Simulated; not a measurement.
## HfW$_{2}$: course of a relaxation

Method: DFT r2SCAN, scalar-relativistic, plane waves, PAW. (500 eV cutoff, 8×8×8 k-mesh, Gaussian smearing of 0.10 eV, no spin polarisation)

What was changed: relaxed at 8 GPa.

Spin–orbit coupling is left out, which can shift energies with elements as heavy as these.

Other phases may be more stable at this pressure.

Command:

```bash
dft run input.yaml --threads 1 --pin off --max-ram 2560MiB --backend cpu --events-out ev --progress --plain --runs-dir out
```

Input:

```yaml
crystal:
  lattice:
    - [0.0, 3.751394121, 3.751394121]
    - [3.751394121, 0.0, 3.751394121]
    - [3.751394121, 3.751394121, 0.0]
  atoms:
    - { symbol: Hf, position: [0.5, 0.5, 0.5] }
    - { symbol: Hf, position: [0.75, 0.75, 0.75] }
    - { symbol: W, position: [0.125, 0.125, 0.125] }
    - { symbol: W, position: [0.625, 0.125, 0.125] }
    - { symbol: W, position: [0.125, 0.125, 0.625] }
    - { symbol: W, position: [0.125, 0.625, 0.125] }
basis:
  ecutwfc: 500
kpoints:
  mp_grid: { grid: [8, 8, 8] }
hamiltonian:
  xc: r2scan
scf:
  occupations: { method: gaussian, width: 0.1 }
output:
  forces: true
  stress: true
  eigenvalues: true
relax:
  adjacent_minimum: "off"
  f_tol: 0.008
  max_steps: 50
  cell: { stress_tol: 0.08, p_target: 8.0 }
```

F is the free energy. Steps run on the plane waves of an earlier cell, but the last one, and at times one on the way, on a freshly chosen basis, so a repeated geometry can differ a little in energy. The relaxation lowers the enthalpy F + PV at the target pressure, so F itself can rise.

Steps:

| step | F − F(1) (eV) | largest force component (eV/Å) | V (Å³/atom) | P (GPa) |
| --- | --- | --- | --- | --- |
| 1 | 0.0000 | 0.000 | 17.598 | 8.09 |
| 2 | -0.0061 | 0.000 | 17.618 | 7.78 |
| 3 | -0.0018 | 0.000 | 17.604 | 8.00 |
| 4 | -0.0018 | 0.000 | 17.604 | 8.00 |

Relaxed structure:

```xyz
6
Lattice="0.0000 3.7518 3.7518 3.7518 0.0000 3.7518 3.7518 3.7518 0.0000" Properties=species:S:1:pos:R:3 pbc="T T T"
Hf    3.7518    3.7518    3.7518
Hf    5.6277    5.6277    5.6277
W     0.9380    0.9380    0.9380
W     0.9380    2.8139    2.8139
W     2.8139    2.8139    0.9380
W     2.8139    0.9380    2.8139
```

It takes space group Fd-3m (No. 227, cubic). Conventional cell: a = 7.504 Å, b = 7.504 Å, c = 7.504 Å, α = 90.00°, β = 90.00°, γ = 90.00°. Hf (site symmetry -43m) is surrounded by 12 W at 3.11 Å and 4 Hf at 3.25 Å. W (site symmetry -3m) has 6 W at 2.65 Å as nearest neighbours.

The run converged. Time: 26 s on 1 thread of AMD EPYC 9R45 96-Core Processor (Zen 5), on a shared host, peak memory 0.79 GiB.